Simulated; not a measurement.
## Relaxation of YAlSi

Theory: DFT r2SCAN, scalar-relativistic, plane waves, PAW. (500 eV cutoff, 10×10×6 k-mesh, Gaussian smearing of 0.10 eV, no spin polarisation)

What was changed: relaxed at 1 GPa.

Command:

```bash
dft run input.yaml --threads 1 --pin off --max-ram 2560MiB --backend cpu --events-out ev --progress --plain --runs-dir out
```

Input:

```yaml
crystal:
  lattice:
    - [1.9861999068, -5.1523390995, 0.0]
    - [1.9861999068, 5.1523390995, 0.0]
    - [0.0, 0.0, 5.6897477505]
  atoms:
    - { symbol: "Y", position: [0.6946256033, 0.3053743967, 0.75] }
    - { symbol: "Y", position: [0.3053743967, 0.6946256033, 0.25] }
    - { symbol: Al, position: [0.0, 0.0, 0.5] }
    - { symbol: Al, position: [0.0, 0.0, 0.0] }
    - { symbol: Si, position: [0.4013556226, 0.5986443774, 0.75] }
    - { symbol: Si, position: [0.5986443774, 0.4013556226, 0.25] }
basis:
  ecutwfc: 500
kpoints:
  mp_grid: { grid: [10, 10, 6] }
hamiltonian:
  xc: r2scan
scf:
  occupations: { method: gaussian, width: 0.1 }
output:
  forces: true
  stress: true
  eigenvalues: true
relax:
  adjacent_minimum: "off"
  f_tol: 0.008
  max_steps: 50
  cell: { stress_tol: 0.08, p_target: 1.0 }
```

F is the free energy. Steps run on the plane waves of an earlier cell, but the last one, and at times one on the way, on a freshly chosen basis, so a repeated geometry can differ a little in energy. The relaxation lowers the enthalpy F + PV at the target pressure, so F itself can rise.

Steps:

```
step F − F(1) (eV) largest force component (eV/Å) V (Å³/atom) P (GPa)
   1         0.0000                           0.012       19.409     0.94
   2         0.0008                           0.011       19.387     1.03
   3         0.0005                           0.001       19.394     1.00
   4         0.0005                           0.001       19.394     1.00
```

Relaxed structure:

```
CELL_PARAMETERS angstrom
1.98612 -5.14987 0.00000
1.98612 5.14987 0.00000
0.00000 0.00000 5.68845
ATOMIC_POSITIONS crystal
Y 0.69487 0.30513 0.75000
Y 0.30513 0.69487 0.25000
Al 0.00000 0.00000 0.50000
Al 0.00000 0.00000 0.00000
Si 0.40147 0.59853 0.75000
Si 0.59853 0.40147 0.25000
```

It takes space group Cmcm (No. 63, orthorhombic). The conventional cell has a = 3.972 Å, b = 10.300 Å, c = 5.688 Å, α = 90.00°, β = 90.00°, γ = 90.00°. Y (site symmetry m2m) has 5 Si at 2.91 to 3.02 Å and 4 Al at 3.16 Å as nearest neighbours. Al (site symmetry 2/m) has 4 Si at 2.65 Å and 2 Al at 2.84 Å as nearest neighbours. Si (site symmetry m2m) is surrounded by 4 Al at 2.65 Å and 5 Y at 2.91 to 3.02 Å.

The run converged. The run took 3.1 min on 1 thread of Arm Neoverse V1, with other jobs on the host, peak memory 0.99 GiB.